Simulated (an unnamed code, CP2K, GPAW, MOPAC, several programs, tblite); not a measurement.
**Many methods on one cell: In₂Te₃ (Imm2)**

A 5-atom cell of In₂Te₃ (Imm2) from a materials database, relaxed with r2SCAN in the unnamed code, was computed with several methods. Space group Imm2 (No. 44), orthorhombic; a = 4.420 Å, b = 13.323 Å, c = 6.348 Å in the conventional setting, 37.38 Å³ an atom. Around In lie 4 Te at 2.74–2.86 Å; around Te lie 3 In at 2.84–2.86 Å; around Te lie 2 In at 2.74 Å. No spin polarisation and no zero-point or thermal motion.

```
In Te
1.0
    -2.21014    6.66157    3.17377
     2.21014   -6.66157    3.17377
     2.21014    6.66157   -3.17377
In Te
2 3
Direct
  0.39988 0.23969 0.16019
  0.07950 0.23969 0.83981
  0.67845 0.02565 0.65280
  0.96949 0.96949 0.00000
  0.37284 0.02565 0.34720
```

Gaps and times are for a single point on this cell; volume and bulk modulus come from each method's own relaxation or energy curve at fixed shape, which is too stiff where a cell has free coordinates or axes. Times are rough, from shared hosts (Arm Neoverse V2), and each method has its own mesh and cell size. A double dagger marks a value from a curve with shape and coordinates held. PM7 (MOPAC): levels, charges or heat of formation failed a check of plausibility, so no values are given. A star marks a curve whose lowest point is an end point. PM6 (MOPAC), PM7 (MOPAC), GFN2-xTB (tblite) treat a cluster of cells at its zone centre, which samples few k points: where these miss a band edge, the gap comes out too large for that reason alone. Gaps from k meshes are read at a limited set of points (mesh, symmetry points, PBE's band edges), so each method's own least gap may be somewhat smaller. xTB and the PM methods were fitted mostly to molecules, and can miss a solid's gap by electronvolts. Minimal bases can be far off for gaps. GLLB-SC's gap includes the derivative discontinuity. d marks a direct gap, i an indirect one (no mark: not told apart), a dash a value that wasn't computed or didn't pass its checks.

```json
{"method": "PM7 (MOPAC)", "kind": "semi-empirical", "gap (eV)": "–", "own volume (Å³/atom)": "–", "bulk modulus (GPa)": "–", "atoms computed": "40", "processor time": "–"}
{"method": "PM6 (MOPAC)", "kind": "semi-empirical", "gap (eV)": "4.32", "own volume (Å³/atom)": "–", "bulk modulus (GPa)": "–", "atoms computed": "40", "processor time": "–"}
{"method": "GFN2-xTB (tblite)", "kind": "tight binding", "gap (eV)": "1.70", "own volume (Å³/atom)": "37.91‡", "bulk modulus (GPa)": "43‡", "atoms computed": "40", "processor time": "–"}
{"method": "light PBE (260 eV, its own mesh)", "kind": "light plane-wave", "gap (eV)": "0.17 i", "own volume (Å³/atom)": "–", "bulk modulus (GPa)": "–", "atoms computed": "5", "processor time": "9.2 s"}
{"method": "PBE/SZV (CP2K)", "kind": "small basis", "gap (eV)": "0.06 i", "own volume (Å³/atom)": "41.75*‡", "bulk modulus (GPa)": "–", "atoms computed": "5", "processor time": "–"}
{"method": "PBE/DZVP (CP2K)", "kind": "small basis", "gap (eV)": "0.09 i", "own volume (Å³/atom)": "38.94‡", "bulk modulus (GPa)": "34‡", "atoms computed": "5", "processor time": "–"}
{"method": "PBE", "kind": "semilocal", "gap (eV)": "0.19 i", "own volume (Å³/atom)": "38.26", "bulk modulus (GPa)": "34‡", "atoms computed": "5", "processor time": "76 s"}
{"method": "GLLB-SC (GPAW)", "kind": "model potential", "gap (eV)": "0.83", "own volume (Å³/atom)": "–", "bulk modulus (GPa)": "–", "atoms computed": "5", "processor time": "–"}
{"method": "r2SCAN", "kind": "semilocal", "gap (eV)": "0.56 i", "own volume (Å³/atom)": "37.38", "bulk modulus (GPa)": "40‡", "atoms computed": "5", "processor time": "3 min"}
```

Against r2SCAN (0.56 eV) the nearest gap at the points sampled is that of GLLB-SC (GPAW) (+0.27 eV) and the farthest that of PM6 (MOPAC) (+3.76 eV). r2SCAN is only a yardstick of convenience: semilocal gaps usually lie below measured ones, which GLLB-SC and hybrids aim to mend.

Volumes against r2SCAN's: PBE +2.3 %.

Runs without a result: GFN1-xTB (tblite) (single point).

No spin-orbit coupling is included; it can move band edges with weight on the heavy atoms by tenths of an eV.
